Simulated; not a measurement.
Input of a run:

input.yaml

```yaml
crystal:
  lattice:
    - [0.0, 2.535, 2.535]
    - [2.535, 0.0, 2.535]
    - [2.535, 2.535, 0.0]
  atoms:
    - { symbol: Se, position: [0.25, 0.25, 0.25] }
    - { symbol: Be, position: [0.0, 0.0, 0.0] }
kpoints:
  mp_grid: { grid: [9, 9, 9] }
scf:
  occupations: { method: gaussian, width: 0.02 }
hamiltonian:
  xc: pbe
  pseudopotentials: { kind: all_electron, lapw: { basis_error: 0.001 } }
output:
  forces: true
  stress: true
  eigenvalues: true
```

Potentials or basis: all-electron LAPW, scalar-relativistic.

Command:

```bash
$ dft run input.yaml --threads 1 --pin off --max-ram 3072MiB --backend cpu --events-out ev --progress --plain --runs-dir out
```

(1) What does it give for the band gap on the k mesh?

(2) Estimate the pressure.

## Answers

(1) 2.62 eV, indirect (least direct gap 4.70 eV).

(2) 5.4 GPa.

Caveat: an odd mesh through Γ misses points on the zone boundary, where band edges often lie.

The PBE single point behind this (2 atoms in its input) took 6.5 s of wall time on one thread of Intel Xeon at 2.7 GHz, with a peak memory of 0.27 GiB. The host was shared, and the program was a development build.
